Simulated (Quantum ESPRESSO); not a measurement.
Input of a Quantum ESPRESSO 7.5 run:

pw.in

```
&CONTROL
  calculation = 'scf'
  prefix = 'pwscf'
  outdir = './tmp'
  pseudo_dir = './pseudo'
  tprnfor = .true.
  tstress = .true.
  disk_io = 'low'
/
&SYSTEM
  ibrav = 0
  nat = 4
  ntyp = 2
  ecutwfc = 45
  ecutrho = 360
  nbnd = 37
  occupations = 'smearing'
  smearing = 'fd'
  degauss = 0.00367493
  nspin = 2
  starting_magnetization(1) = 0.2667
  starting_magnetization(2) = 0
/
&ELECTRONS
  conv_thr = 8d-10
  electron_maxstep = 120
  mixing_beta = 0.3
/
ATOMIC_SPECIES
Mn    54.9380 mn_pbesol_v1.5.uspp.F.UPF
Si    28.0850 si_pbesol_v1.uspp.F.UPF
CELL_PARAMETERS angstrom
   0.0000000000    2.8610000000    2.8610000000
   2.8610000000    0.0000000000    2.8610000000
   2.8610000000    2.8610000000    0.0000000000
ATOMIC_POSITIONS crystal
Mn     0.7500000000    0.7500000000    0.7500000000
Mn     0.2500000000    0.2500000000    0.2500000000
Mn     0.5000000000    0.5000000000    0.5000000000
Si     0.0000000000    0.0000000000    0.0000000000
K_POINTS automatic
7 7 7 0 0 0
HUBBARD {ortho-atomic}
U Mn-3d 5.0
```

nscf.in

```
&CONTROL
  calculation = 'nscf'
  prefix = 'pwscf'
  outdir = './tmp'
  pseudo_dir = './pseudo'
  disk_io = 'low'
/
&SYSTEM
  ibrav = 0
  nat = 4
  ntyp = 2
  ecutwfc = 45
  ecutrho = 360
  nbnd = 37
  occupations = 'tetrahedra_opt'
  nspin = 2
  starting_magnetization(1) = 0.2667
  starting_magnetization(2) = 0
/
&ELECTRONS
  conv_thr = 1d-08
  electron_maxstep = 120
  mixing_beta = 0.3
  startingwfc = 'random'
/
ATOMIC_SPECIES
Mn    54.9380 mn_pbesol_v1.5.uspp.F.UPF
Si    28.0850 si_pbesol_v1.uspp.F.UPF
CELL_PARAMETERS angstrom
   0.0000000000    2.8610000000    2.8610000000
   2.8610000000    0.0000000000    2.8610000000
   2.8610000000    2.8610000000    0.0000000000
ATOMIC_POSITIONS crystal
Mn     0.7500000000    0.7500000000    0.7500000000
Mn     0.2500000000    0.2500000000    0.2500000000
Mn     0.5000000000    0.5000000000    0.5000000000
Si     0.0000000000    0.0000000000    0.0000000000
K_POINTS automatic
11 11 11 0 0 0
HUBBARD {ortho-atomic}
U Mn-3d 5.0
```

The input projwfc.in:

```
&PROJWFC
  prefix = 'pwscf'
  outdir = './tmp'
  filpdos = 'p'
  Emin = 3
  Emax = 28
  DeltaE = 0.05
/
```

Potentials or basis: GBRV 1.5 PBEsol.

Launch:

```bash
$ OMP_NUM_THREADS=1 mpirun -n 2 pw.x -nk 2 -in pw.in > pw.out
$ OMP_NUM_THREADS=1 mpirun -n 2 pw.x -nk 2 -in nscf.in > nscf.out
$ OMP_NUM_THREADS=1 mpirun -n 1 projwfc.x -in projwfc.in > projwfc.out
```

(1) Estimate the Loewdin charges.

(2) Estimate the site moments.

(3) What does it give for the absolute moment?

(4) Predict the pressure.

Answers

(1) Mn -0.33, -0.04; Si +0.83 e.

(2) Mn +3.49, +3.90; Si -0.21 μB.

(3) 11.70 μB per cell.

(4) 41.7 GPa.

Caveat: the pressure on the cell as given is tens of GPa; the U is typed as a test and isn't derived for this compound.

Cost: the Quantum ESPRESSO run behind this (4 atoms in its input) took 1.9 min on 2 MPI ranks of Arm Neoverse V2. The host was shared, so the time is rough.
